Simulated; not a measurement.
# Bi2Te2S: band gap under strain

How does strain move the band edges of the known phase of Bi2Te2S with 5 atoms a cell, and do the functionals agree on it? States: -2.7 % strain along z alone.

Code: an electronic-structure code. PAW datasets, plane waves. Calculated at 0 K for a non-magnetic cell.

**1. The system as given**

The unstrained cell was relaxed with r2SCAN+rVV10; in each strained cell the atoms were relaxed again with r2SCAN+rVV10. Names of k-points are those of the unstrained zone, where strain can split equivalent points. First state: -2.7 % strain along z alone.

It is trigonal, R-3m (No. 166); a = 4.256 Å, c = 29.611 Å in the conventional setting, 30.96 Å³ an atom. Around Bi lie 3 S at 2.99 Å and 3 Te at 3.03 Å; around Te lie 3 Bi at 3.03 Å; around S lie 6 Bi at 2.99 Å.

Structure file:

```cif
data_structure
_symmetry_space_group_name_H-M 'P 1'
_symmetry_Int_Tables_number 1
_cell_length_a 10.1717
_cell_length_b 10.1717
_cell_length_c 10.1717
_cell_angle_alpha 24.151
_cell_angle_beta 24.151
_cell_angle_gamma 24.151
_cell_volume 154.82
loop_
_atom_site_label
_atom_site_type_symbol
_atom_site_fract_x
_atom_site_fract_y
_atom_site_fract_z
_atom_site_occupancy
Bi1 Bi 0.60901 0.60901 0.60901 1
Bi2 Bi 0.39099 0.39099 0.39099 1
Te1 Te 0.21607 0.21607 0.21607 1
Te2 Te 0.78393 0.78393 0.78393 1
S1 S 0.00000 0.00000 0.00000 1
```

From earlier runs on the unstrained cell: PBE 0.35 eV, r2SCAN 0.60 eV; a = 4.256 Å, c = 30.430 Å.

**2. -2.7 % strain along z alone: PBE**

The input, input.yaml:

```yaml
crystal:
  lattice:
    - [2.1279060261, 1.228547117, 9.8704729851]
    - [-2.1279060261, 1.228547117, 9.8704729851]
    - [0.0, -2.457094234, 9.8704729851]
  atoms:
    - { symbol: Bi, position: [0.60901141, 0.60901141, 0.60901141] }
    - { symbol: Bi, position: [0.39098859, 0.39098859, 0.39098859] }
    - { symbol: Te, position: [0.2160722503, 0.2160722503, 0.2160722503] }
    - { symbol: Te, position: [0.7839277497, 0.7839277497, 0.7839277497] }
    - { symbol: S, position: [0.0, 0.0, 0.0] }
kpoints:
  mp_grid: { grid: [8, 8, 8] }
  band_path:
    path:
      - [0.0, 0.0, 0.0]
      - [0.5, 0.5, 0.5]
      - [0.8235535014, 0.1764464986, 0.5]
      - [0.5, -0.1764464986, 0.1764464986]
      - [0.5, 0.0, 0.0]
      - [0.3382232493, -0.3382232493, 0.0]
      - [0.6617767507, 0.0, 0.3382232493]
      - [0.5, 0.0, 0.5]
    npoints: 1
hamiltonian:
  xc: pbe
scf:
  occupations: { method: fermi_dirac, width: 0.02 }
  n_extra_bands: 5
output:
  forces: true
  stress: true
  eigenvalues: true
  write_density: true
  write_potential: true
  elf: true
  volumetric_format: npy
```

On the command line:

```bash
$ dft run input.yaml --threads 4 --pin off --max-ram 4608MiB --backend cpu --events-out ev --progress --plain --runs-dir out
```

The program printed:

```text
Warning: RAYON_NUM_THREADS=4 ignored (pool sized by the plan → 4); use --threads N
basis.fft_grid_basis auto: the FFT boxes are laid along the combinations [[1, -1, 0], [0, 1, 0], [0, -1, 1]] of the cell's own vectors, 4.256, 10.172 and 4.256 Å long. The dense box has 30×72×30 points. Along the cell's own vectors, as sized, it would have 72×72×72, 5.76 times as many. Of the 12 symmetry operations that the crystal satisfies within crystal.symmetry.tolerance (time reversal apart; of a slab, those that keep its plane) the dense box along the cell's own vectors carries 12, and the one as laid loses 8 of those. basis.fft_grid_basis: typed keeps the cell's own vectors: state it where this run's energies or levels are differenced outside the engine with another run's, or held beside a run that keeps those vectors. Those combinations have planes normal to reciprocal vector 3, as the cell's own vectors have. Each planar average written beside output.write_density, output.write_potential has a row for each plane of the box: 30. The volumetric files lie along those combinations, not along the cell's own vectors: a cube or XSF file states them, and fields.json those of NumPy files.
scf.n_extra_bands = 5 over 34 filled bands (N_el = 68.0): the run solves 39 bands
Engine: dft, x86_64-unknown-linux-gnu
Pseudopotentials: kind: paw
Pseudopotential: Bi, paw, valence charge 15, recommended cutoff 420 eV (normal), Bi.paw
Pseudopotential: Te, paw, valence charge 16, recommended cutoff 420 eV (normal), Te.paw
Pseudopotential: S, paw, valence charge 6, recommended cutoff 420 eV (normal), S.paw
Functional definition: PBE
  parameter kappa = 0.804
  parameter beta = 0.06672455060314922
  exchange = pbe_x(kappa = kappa, mu = beta*pi^2/3)
  correlation = pbe_c(beta = beta)
Crystal: 5 atoms, lattice volume = 154.822 Å³
Basis set: ecut = 420 eV, 3009 PW (Γ), FFT grids on a1−a2, a2, −a2+a3, exchange–correlation on 60×144×60 points (8 copies of the dense FFT grid, shifted against one another)
Bands: 39, of which v1, the nominal top of the filled ones, is band 34 counted from 1 (33 counted from 0)
Symmetry: 12 space group operations
Space group: R-3m (ITA 166), of the structure as read, at distance tolerance 5.4e-5 Å
k-points: 65 of 512
Non-local potential: Bi, projectors of the file, l = 0: 2, l = 1: 2, l = 2: 2, l = 3: 2
Non-local potential: Te, projectors of the file, l = 0: 2, l = 1: 2, l = 2: 2, l = 3: 2
Non-local potential: S, projectors of the file, l = 0: 2, l = 1: 2, l = 2: 2
PAW form: soft (Blöchl's): semilocal exchange-correlation on the pseudo side does not see the compensation charge
PAW one-centre angular grid: Bi, 590 points (default); XC on 64 Gauss nodes
PAW one-centre angular grid: Te, 590 points (default); XC on 64 Gauss nodes
PAW one-centre angular grid: S, 110 points (default); XC on 64 Gauss nodes
Initial density: superposition of atomic densities (neutral atoms: chi_scale 0, normalization atom), corrected by the library's trained network
Initial wavefunctions: pseudopotential atomic-orbital guess
Functional: x = pbe(κ = 0.804, μ = 0.2195149727645171), c = pbe(β = 0.06672455060314922)
SCF iter   1: F=—  HF=-39656.477313 eV  |F-HF|=—  |Δ(HF+E_count)|=         —  Δρ=1.35e-3  dr2=7.73e-3  ethr=1.77e-3  ⟨swp⟩=8.4  Hψ=10878  notcnv=0
preconditioner: auto → Resta (q_TF=auto, 2.379 Å⁻¹)  ε∞=4.9  [insulator: Δε(μ)=0.152 eV  Ē_g=7.957 eV  σ=0.020 eV  W_gap=0.96  n_scr=36 (ndim 8)  ℏωp=15.8 eV  f_vac=0.014  D(μ)=0.01/eV (n_scr^D=0)  ε∞_Penn≈4.9]
SCF iter   2: F=—  HF=-39656.473972 eV  |F-HF|=—  |Δ(HF+E_count)|=   3.34e-3  Δρ=5.91e-4  dr2=8.04e-4  ethr=1.14e-5  ⟨swp⟩=2.7  Hψ=4975  notcnv=0  defer=62
SCF iter   3: F=—  HF=-39656.474206 eV  |F-HF|=—  |Δ(HF+E_count)|=   2.35e-4  Δρ=3.35e-4  dr2=1.83e-4  ethr=1.18e-6  ⟨swp⟩=2.3  Hψ=3454  notcnv=0  defer=62
SCF iter   4: F=—  HF=-39656.474363 eV  |F-HF|=—  |Δ(HF+E_count)|=   1.57e-4  Δρ=9.97e-5  dr2=3.90e-5  ethr=2.69e-7  ⟨swp⟩=2.0  Hψ=3366  notcnv=0  defer=62
SCF iter   5: F=—  HF=-39656.474400 eV  |F-HF|=—  |Δ(HF+E_count)|=   3.69e-5  Δρ=3.63e-5  dr2=2.92e-6  ethr=5.74e-8  ⟨swp⟩=2.0  Hψ=3053  notcnv=0  defer=62
SCF iter   6: F=—  HF=-39656.474404 eV  |F-HF|=—  |Δ(HF+E_count)|=   4.02e-6  Δρ=1.13e-5  dr2=3.11e-7  ethr=4.29e-9  ⟨swp⟩=2.7  Hψ=4321  notcnv=0  defer=62
SCF iter   7: F=-39656.474404 eV  HF=-39656.474404 eV  |F-HF|=2.10e-9  |Δ(HF+E_count)|=   2.61e-7  Δρ=3.77e-6  dr2=2.52e-8  ethr=1.47e-10  ⟨swp⟩=15.2  Hψ=21480  notcnv=0
SCF 1 converged in 7 iterations: F = -39656.474404 eV  dr2 = 2.52e-8
NSCF: frozen V_eff on 8 k-points
SCF converged after 7 iterations
Free energy (F): -39656.474404 eV
Harris-Foulkes:  -39656.474404 eV  (|F-HF|=2.10e-9)
Internal energy: -39656.474390 eV  (E = F + TS)
E sigma→0 (E₀):  -39656.474397 eV
Entropy (-TS):   -0.000014 eV (-0.003 meV/atom)
Fermi energy:    9.085446 eV
--- Per-component energies (eV) ---
  E_band       = -737.973986
  E_kinetic    = 1070.371813
  E_local      = -5828.296415  (includes V_loc(G=0)·N_el)
  E_nonlocal   = 531.354087
  E_hartree    = 2705.217593
  E_xc         = -649.767509
  E_vxc        = -585.731861  (∫ρ·V_xc dr)
  E_paw        = -31250.187580  (= ΣΔE_a)
  E_vpaw       = -1336.107577  (= ΣTr[D̂ρ^β])
  E_aug_tail   = -0.001247  (compensation charges beyond the density's cutoff)
  E_ewald      = -6235.165132
  E_smearing   = -0.000014  (= −TS)
  E_closure    = 0.000000  (closes the sum)
  Σ components = -39656.474404   (vs F -39656.474404, Δ=0.00e0)
--- Forces (eV/Å), atoms counted from 1 ---
  atom   1  Bi     0.00000000    -0.00000000     0.10059699
  atom   2  Bi     0.00000000     0.00000000    -0.10059699
  atom   3  Te     0.00000000    -0.00000000    -0.21120416
  atom   4  Te     0.00000000     0.00000000     0.21120416
  atom   5  S      0.00000000    -0.00000000     0.00000000
  max |Σ_I F_I| component: 5.55e-17 eV/Å
--- Stress (GPa, compression-positive) ---
        2.337852       0.000000       0.000000
        0.000000       2.337852       0.000000
        0.000000       0.000000       2.704939
  P = ⅓ Tr σ = 2.4602 GPa (24.602 kbar)
--- Band table (eV; the first three rows and the last of 65) ---
  k-point 0: bands = ["-27.5418", "-27.5418", "-27.5380", "-27.5380", "-27.5361", "-27.5359", "-27.5353", "-27.5353", "-27.5345", "-27.5345", "-14.1193", "-14.1193", "-14.1154", "-14.1154", "-14.1097", "-14.1082", "-14.1067", "-14.1067", "-14.0976", "-14.0976", "-4.9781", "-3.7199", "-2.8613", "0.2660", "0.5517", "6.5348", "6.5348", "6.6683", "7.0292", "7.6633", "7.6633", "8.1470", "8.1470", "9.0049", "9.1660", "10.0376", "10.0376", "11.0756", "11.5431"]
  k-point 1: bands = ["-27.5417", "-27.5417", "-27.5382", "-27.5378", "-27.5360", "-27.5357", "-27.5353", "-27.5351", "-27.5344", "-27.5343", "-14.1211", "-14.1167", "-14.1163", "-14.1126", "-14.1096", "-14.1084", "-14.1073", "-14.1053", "-14.0989", "-14.0974", "-4.8427", "-3.5885", "-2.7726", "0.1453", "0.4172", "5.7758", "6.2550", "6.2715", "6.7968", "7.6063", "7.6863", "7.8040", "8.0429", "8.2104", "10.1263", "10.5475", "10.8401", "11.1158", "11.5165"]
  k-point 2: bands = ["-27.5416", "-27.5416", "-27.5389", "-27.5376", "-27.5358", "-27.5354", "-27.5351", "-27.5347", "-27.5343", "-27.5339", "-14.1264", "-14.1198", "-14.1133", "-14.1120", "-14.1082", "-14.1065", "-14.1051", "-14.1017", "-14.0987", "-14.0967", "-4.4526", "-3.2195", "-2.5437", "-0.3438", "0.1018", "4.8564", "5.5240", "5.8146", "5.8652", "7.0573", "7.0881", "7.8809", "7.9206", "8.3314", "10.0396", "10.9460", "11.1571", "11.5269", "11.8658"]
  k-point 64: bands = ["-27.5418", "-27.5418", "-27.5380", "-27.5380", "-27.5362", "-27.5359", "-27.5353", "-27.5353", "-27.5345", "-27.5345", "-14.1193", "-14.1193", "-14.1154", "-14.1154", "-14.1097", "-14.1082", "-14.1067", "-14.1067", "-14.0976", "-14.0976", "-4.9423", "-3.9172", "-2.5454", "-0.3930", "1.1125", "6.3156", "6.5334", "6.5334", "7.5551", "7.8329", "7.8329", "7.9071", "7.9071", "8.2696", "9.8478", "10.3480", "10.3480", "10.9436", "11.2205"]
```

Run time: 21 s. Hardware: 4 threads of Intel Xeon at 2.50GHz (Skylake/Cascade Lake), shared host; peak memory 0.68 GiB.

The PBE gap is 0.16 eV, direct at Γ.

Band energies at the special points (eV, zero at the top of v, the last band that the electrons fill by count):

| point | v−1 | v | c | c+1 |
| --- | --- | --- | --- | --- |
| Γ | -0.86 | 0.00 | 0.16 | 1.03 |
| T | -1.10 | -0.74 | 0.84 | 1.34 |
| H_2 | -1.09 | -0.80 | 1.46 | 2.14 |
| H_0 | -1.09 | -0.80 | 1.46 | 2.14 |
| L | -1.13 | -0.64 | 0.83 | 1.67 |
| S_0 | -1.27 | -0.77 | 1.47 | 2.44 |

Axes a, b and c in the maps are those of this run's conventional cell (a, b, c = 4.256, 4.256, 29.611 Å).

Density in a lattice plane of the grid's cell (edges 4.26 and 29.61 Å, at 0.000 of the third edge), which holds Bi and Te and S.

Ten even steps from '0' (-0.02 e/Å³) to '9' (7.22 e/Å³):
```
000000
000000
000000
910001
000000
000000
000000
920002
000000
000000
000000
920002
000000
000000
000000
910001
000000
000000
000000
010001
```
Columns run along the first of these edges and rows up along the second, over one cell in 6 and 20 even steps from the bottom left corner. Atoms in the plane (fractional): Bi at (0.00, 0.61), Bi at (0.00, 0.39), Te at (0.00, 0.22), Te at (0.00, 0.78), S at (0.00, 0.00).

ELF in the same plane.

Ten even steps from ' ' (0.01) to '@' (0.82):
```
==::::==::::
  ..**%%**..
..  --##--  
..****  ****
++##==::==##
    ::--::  
++----##----
..==--..--==
..::######::
      ..    
..::######::
..==--..--==
++----##----
    ::--::  
++##==::==##
..****  ****
..  --##--  
  ..**%%**..
==::::==::::
  @@++  ++@@
```
Columns run along the first of these edges and rows up along the second, over one cell in 6 and 20 even steps from the bottom left corner. Atoms in the plane (fractional): Bi at (0.00, 0.61), Bi at (0.00, 0.39), Te at (0.00, 0.22), Te at (0.00, 0.78), S at (0.00, 0.00).

Both are smooth fields of the valence electrons: close to the nuclei they are not physical.

Maxima of ELF outside the ion cores: 0.86 in the shell around S, 0.8 Å from S; 0.73 beside Te, off the lines to its neighbours, 1.3 Å from Te; 0.67 on the Te–Bi line, 1.3 Å from Te.

**3. -2.7 % strain along z alone: r2SCAN**

input.yaml: that of step 2 with these lines changed.

```diff
@@ -25,5 +25,5 @@
 hamiltonian:
-  xc: pbe
+  xc: r2scan
 scf:
-  occupations: { method: fermi_dirac, width: 0.02 }
+  occupations: { method: fixed }
   n_extra_bands: 5
```

On the command line:

```bash
$ dft run input.yaml --threads 4 --pin off --max-ram 4608MiB --backend cpu --events-out ev --progress --plain --runs-dir out
```

The program printed (excerpt; [...] marks lines left out):

```text
Warning: RAYON_NUM_THREADS=4 ignored (pool sized by the plan → 4); use --threads N
[...]
scf.n_extra_bands = 5 over 34 filled bands (N_el = 68.0): the run solves 39 bands
[...]
[... 1 set-up line as earlier in the session ...]
Pseudopotential: Bi, paw, valence charge 15, recommended cutoff 500 eV (meta_gga), Bi.paw
Pseudopotential: Te, paw, valence charge 16, recommended cutoff 500 eV (meta_gga), Te.paw
Pseudopotential: S, paw, valence charge 6, recommended cutoff 500 eV (meta_gga), S.paw
Functional definition: r2SCAN
[...]
Crystal: 5 atoms, lattice volume = 154.822 Å³
Basis set: ecut = 500 eV, 3959 PW (Γ), FFT grids on a1−a2, a2, −a2+a3, exchange–correlation on 128×300×128 points (64 copies of the dense FFT grid, shifted against one another)
Bands: 39, of which v1, the nominal top of the filled ones, is band 34 counted from 1 (33 counted from 0)
[... 1 set-up line as earlier in the session ...]
[...]
SCF iter   7: F=-39719.181565 eV  HF=-39719.181565 eV  |F-HF|=5.39e-8  |Δ(HF+E_count)|=   5.12e-7  Δρ=5.40e-6  dr2=8.63e-8  dr2_τ=8.44e-10  ethr=1.47e-10  ⟨swp⟩=15.8  Hψ=25361  notcnv=0
[...]
NSCF: frozen V_eff on 8 k-points
SCF converged after 7 iterations
Free energy (F): -39719.181565 eV
[...]
E sigma→0 (E₀):  -39719.181565 eV
Fermi energy:    8.877751 eV
[...]
--- Forces (eV/Å), atoms counted from 1 ---
  atom   1  Bi     0.00000000    -0.00000000    -0.02565488
  atom   2  Bi     0.00000000     0.00000000     0.02565488
  atom   3  Te     0.00000000     0.00000000     0.02060974
  atom   4  Te     0.00000000    -0.00000000    -0.02060974
  atom   5  S     -0.00000000     0.00000000    -0.00000000
[...]
--- Stress (GPa, compression-positive) ---
        1.575339       0.000000       0.000000
        0.000000       1.575339       0.000000
        0.000000       0.000000       2.038523
  P = ⅓ Tr σ = 1.7297 GPa (17.297 kbar)
--- Band table (eV; the first three rows and the last of 65) ---
[...]
```

Run time: 38 s. Hardware: 4 threads of Intel Xeon at 2.50GHz (Skylake/Cascade Lake), shared host; peak memory 1 GiB.

The r2SCAN gap is 0.41 eV, direct at Γ.

Stress along x, y, z: 1.58, 1.58, 2.04 GPa (compression positive).

**4. -2.7 % strain along z alone: HSE06**

input.yaml: that of step 3 with these lines changed.

```diff
@@ -12,3 +12,3 @@
 kpoints:
-  mp_grid: { grid: [8, 8, 8] }
+  mp_grid: { grid: [4, 4, 4] }
   band_path:
@@ -25,3 +25,3 @@
 hamiltonian:
-  xc: r2scan
+  xc: hse06
 scf:
```

On the command line:

```bash
$ dft run input.yaml --threads 4 --pin off --max-ram 4608MiB --backend cpu --events-out ev --progress --plain --runs-dir out
```

The program printed (excerpt; [...] marks lines left out):

```text
Warning: output.stress: scf.convergence.dr2_threshold = 1e-7 eV (the SCF's general default) is looser than the 5e-10 eV advised for a printed stress (1e-10 eV for each atom of the cell: 5). What an SCF threshold leaves in a stress goes as its square root, and in the free energy as the [...]
Warning: output.stress: scf.exx.energy_threshold = 1e-6 eV is looser than the 5e-8 eV advised for a stress under a hybrid functional (1e-8 eV for each atom of the cell: 5). Every SCF of the exchange loop can meet its threshold on dr2 while the loop round them stops early: no threshold on [...]
Warning: RAYON_NUM_THREADS=4 ignored (pool sized by the plan → 4); use --threads N
[...]
scf.n_extra_bands = 5 over 34 filled bands (N_el = 68.0): the run solves 39 bands
[...]
[... 4 set-up lines as earlier in the session ...]
Functional definition: HSE06
[...]
hybrid outer 2: dexx = +1.010e-6 eV, tail = 1.89e-8 eV, Δε = 2.12e-3 eV (about 5.24e-5 eV left of the loop's levels), ΔF = 3.15e-3 eV/Å (tail 4.75e-4)
NSCF: frozen V_eff on 8 k-points
hybrid SCF converged: 2 outer / 12 inner (+6 warm-up), last move |dexx| = 1.01e-6 eV, tail = 1.89e-8 eV
Stability not checked: this state was not tested for a lower state beside it, because the functional holds exact exchange (a hybrid, or Hartree-Fock), whose exchange loop this test does not read (fock_operator; see scf.lower_state_search)
Free energy (F): -39673.225346 eV
Frozen-core exchange: fock
[...]
E sigma→0 (E₀):  -39673.225346 eV
Fermi energy:    8.732006 eV
[...]
--- Forces (eV/Å), atoms counted from 1 ---
  atom   1  Bi     0.00000000    -0.00000000    -0.14029898
  atom   2  Bi     0.00000000     0.00000000     0.14029898
  atom   3  Te     0.00000000     0.00000000     0.15063633
  atom   4  Te     0.00000000    -0.00000000    -0.15063633
  atom   5  S      0.00000000     0.00000000     0.00000000
[...]
--- Stress (GPa, compression-positive) ---
        0.732765       0.000000       0.000000
        0.000000       0.732765       0.000000
        0.000000       0.000000       0.850026
  P = ⅓ Tr σ = 0.7719 GPa (7.719 kbar)
--- Band table (eV; the first three rows and the last of 13) ---
[...]
```

Run time: 6.8 min. Hardware: 4 threads of Intel Xeon at 2.50GHz (Skylake/Cascade Lake), shared host; peak memory 3.1 GiB.

The HSE06 gap is 0.54 eV, direct at Γ.

**5. What strain did**

Least gap in eV (negative: overlap), with the change from the unstrained cell in brackets:

| state | volume change (%) | PBE | r2SCAN | HSE06 |
| --- | --- | --- | --- | --- |
| -2.7 % strain along z alone | -2.7 | 0.16 (-0.19) | 0.41 (-0.19) | 0.54 |

In words: The PBE gap moves by -0.188 eV under -2.7 % strain along z alone. Spin-orbit coupling is left out of the table, though the cell holds Bi (Z = 83); in an element this heavy it can shift bands and gaps by tenths of an eV.
